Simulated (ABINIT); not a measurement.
# Al2Au (Fm-3m) in ABINIT: notebook

The runs below take Al2Au through equation of state, with RPBE, BLYP, AM05, revPBE.

All numbers are computed with ABINIT 10.8.3 (patched build); they aren't measurements. Logs are shortened: lines on timing, memory, paths and dates and some standing lists are left out, and cuts for length are marked. The log counts tension as positive stress, the text compression.

## (1) The structure

Symmetry: Fm-3m, No. 225, cubic system. The conventional cell has a = 6.000 Å, b = 6.000 Å, c = 6.000 Å, α = 90.00°, β = 90.00°, γ = 90.00°. Au (site symmetry m-3m) is surrounded by 8 Al at 2.60 Å. Around Al (site symmetry -43m) lie 4 Au at 2.60 Å.

## (2) Equation of state, RPBE

Contents of run.abi:

```
# Datasets: one volume each
ndtset 7
getwfk -1
scalecart1 3*0.9795861087
scalecart2 3*0.9864848297
scalecart3 3*0.9932883884
scalecart4 3*1.0000000000
scalecart5 3*1.0066227096
scalecart6 3*1.0131594038
scalecart7 3*1.0196128224

# Pseudopotentials
pp_dirpath "./"
pseudos "Au.GGA_PBE-JTH.xml, Al.GGA_PBE-JTH.xml"

# Structure
acell 4.2426406871 4.2426406871 4.2426406871 Angstrom
rprim
     0.0000000000     0.7071067812     0.7071067812
     0.7071067812     0.0000000000     0.7071067812
     0.7071067812     0.7071067812     0.0000000000
ntypat 2
znucl 79 13
natom 3
typat 1 2 2
xred
     0.0000000000     0.0000000000     0.0000000000
     0.7500000000     0.7500000000     0.7500000000
     0.2500000000     0.2500000000     0.2500000000

# Plane-wave basis
ecut 24.0
pawecutdg 46.0
pawxcdev 0

# k points
kptopt 1
ngkpt 8 8 8
nshiftk 1
shiftk 0.0 0.0 0.0

# Exchange and correlation
ixc 15

# Bands and occupations
nband 13
occopt 3
tsmear 0.00183747

# SCF cycle
nstep 100
tolvrs 1.0e-9

# Output
iomode 3
prtwf 1
prtden 0
prteig 0
prtebands 0
enunit 1
```

Potentials or basis: JTH PAW PBE v2.0.

Started as:

```bash
> abinit run.abi > log 2>&1
```

run.abo:

```text
.Version 10.8.3 of ABINIT
 DATASET    1 : space group Fm -3 m (#225); Bravais cF (face-center cubic)
================================================================================
 Values of the parameters that define the memory need for DATASET  1.
     intxc =       0    ionmov =       0      iscf =      17    lmnmax =      18
     lnmax =       6     mgfft =      36  mpssoang =       3    mqgrid =    3001
     natom =       3  nloc_mem =       2    nspden =       1   nspinor =       1
    nsppol =       1      nsym =      48    n1xccc =       1    ntypat =       2
    occopt =       3   xclevel =       2
       mpw =        1936          nfft =       46656          nkpt =          29
 PAW method is used; the additional fine FFT grid is defined by:
   mgfftf=        48    nfftf =    110592
================================================================================
================================================================================
[... 71 lines left out ...]
 DATASET    7 : space group Fm -3 m (#225); Bravais cF (face-center cubic)
================================================================================
 Values of the parameters that define the memory need for DATASET  7.
     intxc =       0    ionmov =       0      iscf =      17    lmnmax =      18
     lnmax =       6     mgfft =      40  mpssoang =       3    mqgrid =    3001
     natom =       3  nloc_mem =       2    nspden =       1   nspinor =       1
    nsppol =       1      nsym =      48    n1xccc =       1    ntypat =       2
    occopt =       3   xclevel =       2
       mpw =        2186          nfft =       64000          nkpt =          29
 PAW method is used; the additional fine FFT grid is defined by:
   mgfftf=        50    nfftf =    125000
================================================================================
================================================================================

--------------------------------------------------------------------------------
------------- Echo of variables that govern the present computation ------------
--------------------------------------------------------------------------------
 -outvars: echo values of preprocessed input variables --------
            acell      8.0174289493E+00  8.0174289493E+00  8.0174289493E+00 Bohr
              amu      1.96966540E+02  2.69815390E+01
             ecut      2.40000000E+01 Hartree
           enunit           1
           getwfk          -1
              ixc          15
           jdtset        1    2    3    4    5    6    7
         kptrlatt        8    0    0      0    8    0      0    0    8
          kptrlen1     6.28300962E+01
          kptrlen2     6.32725763E+01
          kptrlen3     6.37089526E+01
          kptrlen4     6.41394316E+01
          kptrlen5     6.45642084E+01
          kptrlen6     6.49834683E+01
          kptrlen7     6.53973869E+01
            natom           3
            nband          13
           ndtset           7
            ngfft1         36      36      36
            ngfft2         36      36      36
            ngfft3         36      36      36
            ngfft4         36      36      36
            ngfft5         36      36      36
            ngfft6         36      36      36
            ngfft7         40      40      40
          ngfftdg1         48      48      48
          ngfftdg2         50      50      50
          ngfftdg3         50      50      50
          ngfftdg4         50      50      50
          ngfftdg5         50      50      50
          ngfftdg6         50      50      50
          ngfftdg7         50      50      50
             nkpt          29
            nstep         100
             nsym          48
           ntypat           2
           occopt           3
        pawecutdg      4.60000000E+01 Hartree
         pawxcdev           0
           prtden           0
        prtebands           0
           prteig           0
            rprim1     0.0000000000E+00  6.9267198023E-01  6.9267198023E-01
                       6.9267198023E-01  0.0000000000E+00  6.9267198023E-01
                       6.9267198023E-01  6.9267198023E-01  0.0000000000E+00
            rprim2     0.0000000000E+00  6.9755011263E-01  6.9755011263E-01
                       6.9755011263E-01  0.0000000000E+00  6.9755011263E-01
                       6.9755011263E-01  6.9755011263E-01  0.0000000000E+00
            rprim3     0.0000000000E+00  7.0236095512E-01  7.0236095512E-01
[... 23 lines left out ...]
                       4.4391817337E+00  4.4391817337E+00  4.4391817337E+00
                       1.4797272446E+00  1.4797272446E+00  1.4797272446E+00
           xangst3     0.0000000000E+00  0.0000000000E+00  0.0000000000E+00
                       4.4697977479E+00  4.4697977479E+00  4.4697977479E+00
                       1.4899325826E+00  1.4899325826E+00  1.4899325826E+00
           xangst4     0.0000000000E+00  0.0000000000E+00  0.0000000000E+00
                       4.5000000001E+00  4.5000000001E+00  4.5000000001E+00
                       1.5000000000E+00  1.5000000000E+00  1.5000000000E+00
           xangst5     0.0000000000E+00  0.0000000000E+00  0.0000000000E+00
                       4.5298021933E+00  4.5298021933E+00  4.5298021933E+00
                       1.5099340644E+00  1.5099340644E+00  1.5099340644E+00
           xangst6     0.0000000000E+00  0.0000000000E+00  0.0000000000E+00
                       4.5592173172E+00  4.5592173172E+00  4.5592173172E+00
[... 10 lines left out ...]
            xcart3     0.0000000000E+00  0.0000000000E+00  0.0000000000E+00
                       8.4466935817E+00  8.4466935817E+00  8.4466935817E+00
                       2.8155645272E+00  2.8155645272E+00  2.8155645272E+00
            xcart4     0.0000000000E+00  0.0000000000E+00  0.0000000000E+00
                       8.5037675667E+00  8.5037675667E+00  8.5037675667E+00
                       2.8345891889E+00  2.8345891889E+00  2.8345891889E+00
            xcart5     0.0000000000E+00  0.0000000000E+00  0.0000000000E+00
                       8.5600855498E+00  8.5600855498E+00  8.5600855498E+00
                       2.8533618499E+00  2.8533618499E+00  2.8533618499E+00
            xcart6     0.0000000000E+00  0.0000000000E+00  0.0000000000E+00
                       8.6156720779E+00  8.6156720779E+00  8.6156720779E+00
                       2.8718906926E+00  2.8718906926E+00  2.8718906926E+00
            xcart7     0.0000000000E+00  0.0000000000E+00  0.0000000000E+00
                       8.6705504497E+00  8.6705504497E+00  8.6705504497E+00
                       2.8901834832E+00  2.8901834832E+00  2.8901834832E+00
             xred      0.0000000000E+00  0.0000000000E+00  0.0000000000E+00
                       7.5000000000E-01  7.5000000000E-01  7.5000000000E-01
                       2.5000000000E-01  2.5000000000E-01  2.5000000000E-01
            znucl       79.00000   13.00000

================================================================================

 chkinp: Checking input parameters for consistency, jdtset=   1.

 chkinp: Checking input parameters for consistency, jdtset=   2.
[... 40 lines left out ...]
 getcut: wavevector=  0.0000  0.0000  0.0000  ngfft=  48  48  48
         ecut(hartree)=     46.000   => boxcut(ratio)=   2.00179

--- Pseudopotential description ------------------------------------------------
- pspini: atom type   1  psp file is ./Au.GGA_PBE-JTH.xml
 Pseudopotential format is: paw10
 basis_size (lnmax)=  6 (lmn_size= 18), orbitals=   0   0   1   1   2   2
 Spheres core radius: rc_sph= 2.50869560
 Shapefunction is SIN type: shapef(r)=[sin(pi*r/rshp)/(pi*r/rshp)]**2
 Radius for shape functions =  2.26305713
 Compensation charge density is not taken into account in XC energy/potential

- pspini: atom type   2  psp file is ./Al.GGA_PBE-JTH.xml
 Pseudopotential format is: paw10
 basis_size (lnmax)=  4 (lmn_size=  8), orbitals=   0   0   1   1
 Spheres core radius: rc_sph= 1.90363307
 Shapefunction is SIN type: shapef(r)=[sin(pi*r/rshp)/(pi*r/rshp)]**2
 Radius for shape functions =  1.60786206
 Compensation charge density is not taken into account in XC energy/potential

   4.74247219E+02                                ecore*ucvol(ha*bohr**3)
--------------------------------------------------------------------------------

[... 1221 lines left out ...]
 getcut: wavevector=  0.0000  0.0000  0.0000  ngfft=  40  40  40
         ecut(hartree)=     24.000   => boxcut(ratio)=   2.21880

 getcut : COMMENT -
  Note that boxcut > 2.2 ; recall that boxcut=Gcut(box)/Gcut(sphere) = 2
  is sufficient for exact treatment of convolution.
  Such a large boxcut is a waste : you could raise ecut
  e.g. ecut=   29.538533 Hartrees makes boxcut=2

 Fine grid specifications (used for densities):

 getcut: wavevector=  0.0000  0.0000  0.0000  ngfft=  50  50  50
         ecut(hartree)=     46.000   => boxcut(ratio)=   2.00415
--------------------------------------------------------------------------------
[... 156 lines left out ...]
-Cartesian components of stress tensor (GPa)         [Pressure= -1.2065E+00 GPa]
- sigma(1 1)=  1.20647428E+00  sigma(3 2)=  0.00000000E+00
- sigma(2 2)=  1.20647428E+00  sigma(3 1)=  0.00000000E+00
- sigma(3 3)=  1.20647428E+00  sigma(2 1)=  0.00000000E+00

== END DATASET(S) ==============================================================
================================================================================

 -outvars: echo values of variables after computation  --------
            acell      8.0174289493E+00  8.0174289493E+00  8.0174289493E+00 Bohr
           etotal1    -3.8330047064E+01
           etotal2    -3.8333067800E+01
           etotal3    -3.8335318713E+01
           etotal4    -3.8336884404E+01
           etotal5    -3.8337839936E+01
           etotal6    -3.8338251374E+01
           etotal7    -3.8338177786E+01
            fcart1    -0.0000000000E+00 -0.0000000000E+00 -0.0000000000E+00
                      -0.0000000000E+00 -0.0000000000E+00 -0.0000000000E+00
                      -0.0000000000E+00 -0.0000000000E+00 -0.0000000000E+00
            fcart2    -0.0000000000E+00 -0.0000000000E+00 -0.0000000000E+00
                      -0.0000000000E+00 -0.0000000000E+00 -0.0000000000E+00
                      -0.0000000000E+00 -0.0000000000E+00 -0.0000000000E+00
            fcart3    -0.0000000000E+00 -0.0000000000E+00 -0.0000000000E+00
                      -0.0000000000E+00 -0.0000000000E+00 -0.0000000000E+00
                      -0.0000000000E+00 -0.0000000000E+00 -0.0000000000E+00
            fcart4     1.1595755926E-32 -1.1982281123E-31  2.0485835469E-31
[... 52 lines left out ...]
           xangst3     0.0000000000E+00  0.0000000000E+00  0.0000000000E+00
                       4.4697977479E+00  4.4697977479E+00  4.4697977479E+00
                       1.4899325826E+00  1.4899325826E+00  1.4899325826E+00
           xangst4     0.0000000000E+00  0.0000000000E+00  0.0000000000E+00
                       4.5000000001E+00  4.5000000001E+00  4.5000000001E+00
                       1.5000000000E+00  1.5000000000E+00  1.5000000000E+00
           xangst5     0.0000000000E+00  0.0000000000E+00  0.0000000000E+00
                       4.5298021933E+00  4.5298021933E+00  4.5298021933E+00
                       1.5099340644E+00  1.5099340644E+00  1.5099340644E+00
           xangst6     0.0000000000E+00  0.0000000000E+00  0.0000000000E+00
                       4.5592173172E+00  4.5592173172E+00  4.5592173172E+00
                       1.5197391057E+00  1.5197391057E+00  1.5197391057E+00
           xangst7     0.0000000000E+00  0.0000000000E+00  0.0000000000E+00
                       4.5882577009E+00  4.5882577009E+00  4.5882577009E+00
                       1.5294192336E+00  1.5294192336E+00  1.5294192336E+00
             xred      0.0000000000E+00  0.0000000000E+00  0.0000000000E+00
                       7.5000000000E-01  7.5000000000E-01  7.5000000000E-01
                       2.5000000000E-01  2.5000000000E-01  2.5000000000E-01
 Calculation completed.
```

Run time: 6.5 min. Hardware: 1 thread of Arm Neoverse V1, shared host; peak memory 0.18 GiB.

What came out:

| Property | Result |
| --- | --- |
| Equilibrium volume | 18.84 Å³/atom |
| Bulk modulus | 98 GPa |
| Pressure derivative of the bulk modulus | 5.0 |

Energy against volume, from the lowest point:
| volume (Å³/atom) | energy (meV/atom) |
| --- | --- |
| 16.920 | 74.42 |
| 17.280 | 47.02 |
| 17.640 | 26.60 |
| 18.000 | 12.40 |
| 18.360 | 3.73 |
| 18.720 | 0.00 |
| 19.080 | 0.67 |

Caveat: pressures at fixed basis lie under the slope of the energies; the PAW data sets were made with another functional, which shifts forces and pressure a little.

## (3) Equation of state, BLYP

run.abi: that of step 2 with these lines changed.

```diff
@@ -42,3 +42,3 @@
 # Exchange and correlation
-ixc 15
+ixc -106131
```

Potentials or basis: JTH PAW PBE v2.0.

Started as:

```bash
> abinit run.abi > log 2>&1
```

run.abo:

```text
.Version 10.8.3 of ABINIT
 DATASET    1 : space group Fm -3 m (#225); Bravais cF (face-center cubic)
================================================================================
 Values of the parameters that define the memory need for DATASET  1.
     intxc =       0    ionmov =       0      iscf =      17    lmnmax =      18
     lnmax =       6     mgfft =      36  mpssoang =       3    mqgrid =    3001
     natom =       3  nloc_mem =       2    nspden =       1   nspinor =       1
    nsppol =       1      nsym =      48    n1xccc =       1    ntypat =       2
    occopt =       3   xclevel =       2
       mpw =        1936          nfft =       46656          nkpt =          29
 PAW method is used; the additional fine FFT grid is defined by:
   mgfftf=        48    nfftf =    110592
================================================================================
================================================================================
[... 71 lines left out ...]
 DATASET    7 : space group Fm -3 m (#225); Bravais cF (face-center cubic)
================================================================================
 Values of the parameters that define the memory need for DATASET  7.
     intxc =       0    ionmov =       0      iscf =      17    lmnmax =      18
     lnmax =       6     mgfft =      40  mpssoang =       3    mqgrid =    3001
     natom =       3  nloc_mem =       2    nspden =       1   nspinor =       1
    nsppol =       1      nsym =      48    n1xccc =       1    ntypat =       2
    occopt =       3   xclevel =       2
       mpw =        2186          nfft =       64000          nkpt =          29
 PAW method is used; the additional fine FFT grid is defined by:
   mgfftf=        50    nfftf =    125000
================================================================================
================================================================================

--------------------------------------------------------------------------------
------------- Echo of variables that govern the present computation ------------
--------------------------------------------------------------------------------
 -outvars: echo values of preprocessed input variables --------
            acell      8.0174289493E+00  8.0174289493E+00  8.0174289493E+00 Bohr
              amu      1.96966540E+02  2.69815390E+01
             ecut      2.40000000E+01 Hartree
           enunit           1
           getwfk          -1
              ixc     -106131
           jdtset        1    2    3    4    5    6    7
[... 1363 lines left out ...]
  e.g. ecut=   29.538533 Hartrees makes boxcut=2

 Fine grid specifications (used for densities):

 getcut: wavevector=  0.0000  0.0000  0.0000  ngfft=  50  50  50
         ecut(hartree)=     46.000   => boxcut(ratio)=   2.00415
--------------------------------------------------------------------------------
[... 157 lines left out ...]
-Cartesian components of stress tensor (GPa)         [Pressure=  1.0769E+00 GPa]
- sigma(1 1)= -1.07691128E+00  sigma(3 2)=  0.00000000E+00
- sigma(2 2)= -1.07691128E+00  sigma(3 1)=  0.00000000E+00
- sigma(3 3)= -1.07691128E+00  sigma(2 1)=  0.00000000E+00

== END DATASET(S) ==============================================================
================================================================================

 -outvars: echo values of variables after computation  --------
            acell      8.0174289493E+00  8.0174289493E+00  8.0174289493E+00 Bohr
           etotal1    -3.8252385365E+01
           etotal2    -3.8255918595E+01
           etotal3    -3.8258691298E+01
           etotal4    -3.8260789320E+01
           etotal5    -3.8262288093E+01
           etotal6    -3.8263252977E+01
           etotal7    -3.8263741730E+01
            fcart1     1.8939845427E-31  6.3132818090E-32 -1.8939845427E-31
                      -9.4699227135E-32  1.5783204522E-31 -2.8409768140E-31
                      -9.4699227135E-32 -2.2096486331E-31  4.7349613567E-31
            fcart2    -3.7614789245E-31 -1.2538263082E-31  3.7614789245E-31
                       3.7614789245E-31  2.5076526163E-31 -7.5229578490E-31
                       0.0000000000E+00 -1.2538263082E-31  3.7614789245E-31
            fcart3    -0.0000000000E+00 -0.0000000000E+00 -0.0000000000E+00
                      -0.0000000000E+00 -0.0000000000E+00 -0.0000000000E+00
                      -0.0000000000E+00 -0.0000000000E+00 -0.0000000000E+00
            fcart4    -2.1645411061E-31 -9.2766047406E-32  3.7106418962E-31
[... 52 lines left out ...]
           xangst3     0.0000000000E+00  0.0000000000E+00  0.0000000000E+00
                       4.4697977479E+00  4.4697977479E+00  4.4697977479E+00
                       1.4899325826E+00  1.4899325826E+00  1.4899325826E+00
           xangst4     0.0000000000E+00  0.0000000000E+00  0.0000000000E+00
                       4.5000000001E+00  4.5000000001E+00  4.5000000001E+00
                       1.5000000000E+00  1.5000000000E+00  1.5000000000E+00
           xangst5     0.0000000000E+00  0.0000000000E+00  0.0000000000E+00
                       4.5298021933E+00  4.5298021933E+00  4.5298021933E+00
                       1.5099340644E+00  1.5099340644E+00  1.5099340644E+00
           xangst6     0.0000000000E+00  0.0000000000E+00  0.0000000000E+00
                       4.5592173172E+00  4.5592173172E+00  4.5592173172E+00
                       1.5197391057E+00  1.5197391057E+00  1.5197391057E+00
           xangst7     0.0000000000E+00  0.0000000000E+00  0.0000000000E+00
                       4.5882577009E+00  4.5882577009E+00  4.5882577009E+00
                       1.5294192336E+00  1.5294192336E+00  1.5294192336E+00
             xred      0.0000000000E+00  0.0000000000E+00  0.0000000000E+00
                       7.5000000000E-01  7.5000000000E-01  7.5000000000E-01
                       2.5000000000E-01  2.5000000000E-01  2.5000000000E-01
 Calculation completed.
```

Wall time 6.8 min (1 thread of Arm Neoverse V1, shared host); peak memory 0.18 GiB.

What came out:

| Property | Result |
| --- | --- |
| Equilibrium volume | 19.32 Å³/atom (rough: see the caveat) |
| Bulk modulus | 85 GPa (rough) |

Energy against volume, from the lowest point:
| volume (Å³/atom) | energy (meV/atom) |
| --- | --- |
| 16.920 | 103.01 |
| 17.280 | 70.96 |
| 17.640 | 45.81 |
| 18.000 | 26.78 |
| 18.360 | 13.19 |
| 18.720 | 4.43 |
| 19.080 | 0.00 |

Caveat: pressures at fixed basis lie under the slope of the energies; the minimum lies near or beyond the end of the volumes run; the PAW data sets were made with another functional, which shifts forces and pressure a little.

(Continued in part 2 of 2.)
